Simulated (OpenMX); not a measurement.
**TaS2 under changes of volume**

One of the cells (20.758 Å³/atom); the others are scaled copies at fixed shape and fractional positions:

```
CELL_PARAMETERS angstrom
1.67987 0.96987 6.37032
-1.67987 0.96987 6.37032
0.00000 -1.93974 6.37032
ATOMIC_POSITIONS crystal
Ta 0.16675 0.16675 0.16675
S 0.41845 0.41845 0.41845
S 0.58181 0.58181 0.58181
```

Measurements of this composition are mostly on another form, of space group No. 194.

* Program: OpenMX 3.8.5
* Functional: PBE
* Potentials or basis: OpenMX 2013 PBE set, Ta7.0-s3p2d2f1, S7.0-s2p2d1f1, fixed grid of 35 × 35 × 35 points
* k mesh: 9 × 9 × 9
* Occupations: fermi-dirac, width 0.05 eV
* Spin: no spin polarisation

```csv
volume (Å³/atom),energy over the lowest point (meV/atom),largest force (eV/Å)
19.130,?,?
19.537,34.93,1.001
19.944,16.29,0.659
20.758,0.00,0.047
21.165,0.99,0.260
21.572,7.32,0.520
```

Question: What does the run at 19.130 Å³/atom give?

Answer: Energy over the lowest point 61.48 meV/atom; largest force 1.367 eV/Å.

Worked out: A Birch-Murnaghan fit of order 3 (a polynomial in V^(-2/3)) to the other rows has its minimum at 20.89 Å³/atom with B0 = V·E''(V) = 115 GPa and B' = 4.2 at fixed shape and positions, which overstates the stiffness. It gives 61.58 meV/atom at 19.130 Å³/atom, against the run's 61.48.

Energies are extrapolated to zero smearing.

Caveats: the basis of atomic orbitals isn't converged, which shifts pressures, moduli and gaps; forces of over 1 eV/Å show positions far from the minimum, so gaps and moduli don't describe the material at rest (some runs).

Cost: 6 timed runs behind this (PBE single point; inputs of 3 atoms) took 4.9 to 6 min of wall time each (median 5.5 min), on one thread of Intel Xeon at 2.7 GHz. Launch command: `openmx TaS2.dat -nt 1 > TaS2.std`. The hosts were shared, so the times are rough.
